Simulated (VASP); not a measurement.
The system is Ni3Se2.

```xyz
5
Lattice="3.0151 1.7408 2.4200 -3.0151 1.7408 2.4200 0.0000 -3.4815 2.4200" Properties=species:S:1:pos:R:3 pbc="T T T"
Se    0.0000    0.0000    5.4451
Se    0.0000    0.0000    1.8150
Ni   -1.5075    0.0000    3.6301
Ni    0.7538    1.3056    3.6301
Ni    0.7538   -1.3056    3.6301
```

```yaml
Program: VASP 6.6.1
Task: single point
Functional: PBE
Potentials_or_basis: VASP PAW PBE potentials, release 64 (Se, Ni)
Cutoff: 900 eV
k_mesh: 6 × 6 × 6
Occupations: gaussian, width 0.02 eV
Spin: collinear spin, ferromagnetic start
Starting_moments: "[0.0, 0.0, 1.0, 1.0, 1.0] μB"
```

On this cell: pressure 2.1 GPa; largest force 0.511 eV/Å; net moment 0.00 μB per cell; band gap on the k mesh none (metal or under the smearing width).

The same run follows on a disturbed copy (grid = ENCUT=900 k=6x6x6 ISMEAR=0 SIGMA=0.02 PREC=Accurate EDIFF=1e-08 LREAL=False ADDGRID=False LASPH=True; atoms moved at random, drawn with an rms of 0.1 Å):

```
Se Ni
1.0
     3.01509    1.74076    2.42004
    -3.01509    1.74076    2.42004
     0.00000   -3.48153    2.42004
Se Ni
2 3
Direct
  0.74307 0.75042 0.76195
  0.24292 0.23698 0.24092
  0.24507 0.77419 0.49542
  0.73872 0.52130 0.25119
  0.50111 0.26322 0.73724
```

Question: What changes?

Answer: The energy (extrapolated to zero smearing) moves by +21.1 meV/atom; pressure 1.9 GPa; largest force 1.064 eV/Å; net moment 0.00 μB per cell; band gap on the k mesh none (metal or under the smearing width).

Forces in eV/Å, atoms in the order of the input:
```
Se  -0.252  0.716  0.557
Se  -0.858  0.592  0.215
Ni   0.573 -0.646 -0.547
Ni   0.511 -0.145 -0.116
Ni   0.026 -0.516 -0.108
```

Stress tensor (GPa, compression positive):
```
 0.02 -2.31 -0.58
-2.31  3.67  0.31
-0.58  0.31  1.94
```

Caveats: the cell's inner coordinates are idealised or old, which leaves forces on the atoms.

Timing: of two timed runs behind this (PBE single point; inputs of 5 atoms), the shorter needed 6.6 min of wall time and the longer 26 min, on one MPI rank of Intel Xeon Platinum 8559C (Emerald Rapids). Launch command: `mpirun -np 1 vasp_std > vasp.out`. The hosts were shared with other jobs, which can slow a run.
